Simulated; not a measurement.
**HfS3: Ti on a Hf site**

Method: DFT PBEsol, scalar-relativistic, plane waves, PAW. Run with 420 eV cutoff, 2×2×2 k-mesh, shifted by half a step, Gaussian smearing of 0.01 eV, collinear spin.

Host crystal, relaxed:

```yaml
crystal:
  lattice:
    - [5.03894, 0.00000, 0.01776]
    - [0.00000, 3.56800, 0.00000]
    - [-1.15211, 0.00000, 9.00592]
  atoms:
    - { symbol: Hf, position: [0.28388, 0.75000, 0.65263] }
    - { symbol: Hf, position: [0.71612, 0.25000, 0.34737] }
    - { symbol: S, position: [0.88567, 0.75000, 0.17656] }
    - { symbol: S, position: [0.11433, 0.25000, 0.82344] }
    - { symbol: S, position: [0.23816, 0.25000, 0.44667] }
    - { symbol: S, position: [0.76184, 0.75000, 0.55333] }
    - { symbol: S, position: [0.52946, 0.25000, 0.82375] }
    - { symbol: S, position: [0.47054, 0.75000, 0.17625] }
```

Supercell of 48 atoms, rows in host cell vectors: 1 0 1; -2 0 0; 0 -3 0. Atoms relax at the host's cell, keeping the symmetry that the supercell leaves at the site. The cell is small, so energies carry finite-size errors of tenths of an eV. The host's Kohn–Sham gap is 0.89 eV. Atoms are taken from and returned to the elements' standard states. Charged cells are corrected for image charges with the computed static dielectric tensor (mean 10.9) and aligned with the host's potential at far atoms (alignment terms reach 0.33 eV). No band-filling term is added, and the Fermi level counts from the host's valence band top.

Spin-orbit coupling is left out, which matters for the bands and energies of heavy elements. Starting moments were lost in some runs.

Defect: Ti on a Hf site set at (0.284, 0.750, 0.653) of the host cell. Before relaxation its nearest neighbours are 2 S at 2.57 Å, 4 S at 2.58 Å, 2 S at 2.67 Å.

```json
{"charge": "+1", "E_f at the valence band top (eV)": "1.17", "over the neutral state (eV)": "0.30", "moment (μB)": "0.00", "largest move (Å)": "0.12", "atoms near the site": "4 S at 2.48 Å, 2 S at 2.50 Å, 2 S at 2.64 Å"}
{"charge": "0", "E_f at the valence band top (eV)": "0.87", "over the neutral state (eV)": "0.00", "moment (μB)": "0.00", "largest move (Å)": "0.12", "atoms near the site": "2 S at 2.48 Å, 4 S at 2.49 Å, 2 S at 2.64 Å"}
{"charge": "-1", "E_f at the valence band top (eV)": "2.19", "over the neutral state (eV)": "1.32", "moment (μB)": "1.00", "largest move (Å)": "0.10", "atoms near the site": "2 S at 2.50 Å, 4 S at 2.51 Å, 2 S at 2.65 Å"}
```

Among the charges computed the stable one is 0 at the valence band top and stays so across the gap. In charge +1, -1 the extra carrier would gain by moving to a band edge of the host, so it isn't bound in the gap. In charge +1 the cell has partly filled bands: a level of the defect may be part filled, the carrier may sit in the host's bands, or levels may cross between the k points, so transitions that involve it are doubtful.

Cost: 7 of the runs behind this (inputs of 2 to 48 atoms) needed 4.3 s to 5 min of wall time each (median 22 s), on 1 to 8 threads of Intel Xeon 6975P-C (Granite Rapids) or Intel Xeon Platinum 8488C (Sapphire Rapids), where recorded. Of these: PBEsol single point, 22 s on 4 threads; PBEsol relaxation (3 runs), 3.2 to 5 min each on 4 threads. Launch command of the longest: `dft run input.yaml --threads 4 --pin off --max-ram 10240MiB --backend cpu --events-out ev --progress --plain --runs-dir out`. This isn't a like-for-like benchmark. Some machines were shared with other jobs. The program was a development build.
